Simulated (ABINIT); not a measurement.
# AlRh in ABINIT: convergence with pawecutdg

The system is AlRh.

```xyz
2
Lattice="2.9773 0.0000 0.0000 0.0000 2.9773 0.0000 0.0000 0.0000 2.9773" Properties=species:S:1:pos:R:3 pbc="T T T"
Rh    1.5615    1.5565    1.5215
Al   -0.0215    0.0190    0.0046
```

The cell comes from a database or a generator and needn't be the stable form of this composition.

The cell isn't the ideal one: atoms moved at random, drawn with an rms of 0.05 Å.

- Program: ABINIT 10.8.3 (patched build)
- Task: single point
- Functional: RPBE
- Potentials or basis: JTH PAW PBE v2.0
- Cutoff: 435 eV
- k mesh: 9 × 9 × 9
- Occupations: gaussian, width 0.05 eV
- Spin: no spin polarisation

These are the settings of the first run; the series varies pawecutdg, with any setting tied to it.

Hardware: 1 thread of Arm Neoverse V2 (shared host).

| pawecutdg | energy less the tightest run, at zero smearing (meV/atom) | pressure (GPa) | largest force (eV/Å) | SCF cycles | CPU time (s) | peak memory (GiB) |
| --- | --- | --- | --- | --- | --- | --- |
| 16.5 | 0.15 | 8.72 | 0.769 | 12 | 76 | 0.18 |
| 19.2 | 0.20 | 8.76 | 0.770 | 12 | 76 | 0.18 |
| 24 | -0.43 | 8.88 | 0.780 | 12 | 77 | 0.18 |
| 28.8 | -0.13 | 8.79 | 0.767 | 12 | 82 | 0.18 |
| 35.2 | -0.08 | 8.81 | 0.768 | 12 | 79 | 0.18 |
| 43.2 | -0.04 | 8.83 | 0.773 | 13 | 83 | 0.18 |
| 52.8 | 0.00 | 8.80 | 0.771 | 13 | 88 | 0.19 |

Against the tightest run, the energy stays within 1 meV/atom from 16.5 on; the pressure stays within 0.1 GPa from 16.5 on; the largest force stays within 0.005 eV/Å from 28.8 on. The tightest run that finished is the yardstick and may itself not be fully converged.

Caveat, for the tightest run too: the PAW data sets were made with another functional, which shifts forces and pressure a little.
